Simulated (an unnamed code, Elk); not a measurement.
Files that Elk wrote for Rh, in atomic units. Theory: DFT, PBE, all-electron APW+lo, Dirac cores, scalar-relativistic bands in Elk 11.2.3 with local patches.

```
CELL_PARAMETERS angstrom
0.00000 1.90155 1.90155
1.90155 0.00000 1.90155
1.90155 1.90155 0.00000
ATOMIC_POSITIONS crystal
Rh 0.00000 0.00000 0.00000
```

The cell comes from COD entry 9008482, which wasn't checked; take it as a given geometry.

Numerical set-up: a Γ-centred 15×15×15 k mesh, Fermi–Dirac smearing of 0.0544 eV, R·Kmax = 8 on the mean sphere radius, lmax = 10, no spin polarisation; the unnamed code's LAPW agrees with Elk's plain run of this crystal in finding no gap (where the two part, Elk's levels and gaps are left out).

EVALCORE.OUT

```
Species :    1 (Rh), atom :    1
 n =  1, l =  0, k =  1 :   -845.6401315    
 n =  2, l =  0, k =  1 :   -122.0827537    
 n =  2, l =  1, k =  1 :   -112.9881294    
 n =  2, l =  1, k =  2 :   -107.6733657    
 n =  3, l =  0, k =  1 :   -21.34393361    
 n =  3, l =  1, k =  1 :   -17.78503610    
 n =  3, l =  1, k =  2 :   -16.87056955    
 n =  3, l =  2, k =  2 :   -10.57223208    
 n =  3, l =  2, k =  3 :   -10.39185765
```

LINENGY.OUT

```
Species : 1 (Rh), atom : 1
 APW functions :
  l = 0, energy derivative = 0 :   0.1500000000    
  l = 1, energy derivative = 0 :   0.1500000000    
  l = 2, energy derivative = 0 :   0.1500000000    
  l = 3, energy derivative = 0 :   0.1500000000    
  l = 4, energy derivative = 0 :   0.1500000000    
  l = 5, energy derivative = 0 :   0.1500000000    
  l = 6, energy derivative = 0 :   0.1500000000    
  l = 7, energy derivative = 0 :   0.1500000000    
  l = 8, energy derivative = 0 :   0.1500000000    
  l = 9, energy derivative = 0 :   0.1500000000    
  l = 10, energy derivative = 0 :   0.1500000000    
 local-orbital functions :
  l.o. = 1, l = 0, energy derivative = 0 :   0.1500000000    
  l.o. = 1, l = 0, energy derivative = 1 :   0.1500000000    
  l.o. = 2, l = 1, energy derivative = 0 :   0.1500000000    
  l.o. = 2, l = 1, energy derivative = 1 :   0.1500000000    
  l.o. = 3, l = 2, energy derivative = 0 :   0.1500000000    
  l.o. = 3, l = 2, energy derivative = 1 :   0.1500000000    
  l.o. = 4, l = 0, energy derivative = 0 :   0.1500000000    
  l.o. = 4, l = 0, energy derivative = 0 :   -2.446701531    
  l.o. = 5, l = 1, energy derivative = 0 :   0.1500000000    
  l.o. = 5, l = 1, energy derivative = 0 :   -1.264335275    
  l.o. = 6, l = 2, energy derivative = 0 :   0.1500000000    
  l.o. = 6, l = 2, energy derivative = 0 :   0.4423275453
```

Q: The reference level, the Fermi level, lies at 0.44945 Ha. How far below it, in eV, is the 2s level of the first atom?

A: 3334.3 eV.

Wall time: unnamed code, 13 s on one thread (processor not recorded). The unnamed code was a development build.
